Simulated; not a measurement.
Runs of the program on CaP2Rh2. It takes space group I4/mmm (No. 139, tetragonal). The conventional cell has a = 4.016 Å, b = 4.016 Å, c = 9.667 Å, α = 90.00°, β = 90.00°, γ = 90.00°. Rh (site symmetry -4m2) has 4 P at 2.39 Å as nearest neighbours. Around Ca (site symmetry 4/mmm) lie 8 P at 3.05 Å and 8 Rh at 3.14 Å. P (site symmetry 4mm) has 1 P at 2.23 Å and 4 Rh at 2.39 Å as nearest neighbours. The cell is a database's computed one.

```tsv
task	level	spin	U	cell	cutoff (eV)	points for each segment of the path	hubbard projectors	double counting	gap on the mesh (eV)	pressure (GPa)	relaxed volume (Å³/atom)	largest force (eV/Å)
band structure	r2SCAN	SOC, no magnetisation	-	as given	500	14	-	-	none	-0.3	-	0.04
density of states	PBEsol+U	off	Rh d U = 4 eV	as given	420	-	ortho-atomic (the default)	fll (the default)	none	-3.8	-	0.04
density of states	PBEsol+U	off	Rh d U = 6 eV	as given	420	-	ortho-atomic (the default)	fll (the default)	none	(b)	-	0.04
relaxation of cell and atoms	BLYP	off	-	relaxed	420	-	-	-	none	0.0	(a)	-
relaxation of cell and atoms	revPBE	off	-	relaxed	420	-	-	-	none	0.0	16.13	-
```

Alike in all rows: potentials or basis built-in PAW; k mesh 7 × 7 × 7; smearing fermi-dirac 0.05 eV.

Task: Estimate the missing entries.

Result: (a) 16.83; (b) -3.9.

Caveats: the PAW data sets come from PBE, with cores solved anew for the run's functional, which leaves a small shift of forces and pressure; U without spin polarisation on a metal has little footing (some runs); the U is typed as a test and isn't derived for this compound (some runs); the plane-wave basis is chosen anew once the cell has moved, so the energies of steps on either side of that aren't comparable (some runs).

A k mesh can miss the band edges, and rows without SOC leave out spin-orbit coupling on Rh.

A gap of «none» marks a metal or a gap under the smearing width.

Runs at the PBE level aren't shown here.

Cost: 5 timed runs behind this (inputs of 5 atoms) took 11 s to 4.1 min of wall time each (median 22 s), on 2 threads of Arm Neoverse V2. Among them: revPBE cell relaxation, 22 s; BLYP cell relaxation, 23 s; r2SCAN band structure with spin-orbit coupling, 4.1 min. Launch command: `dft run input.yaml --threads 2 --pin off --max-ram 5632MiB --backend cpu --events-out ev --progress --plain --runs-dir out`. Each time covers all that its run computed. The hosts were shared, so the times are rough. The program was a development build.
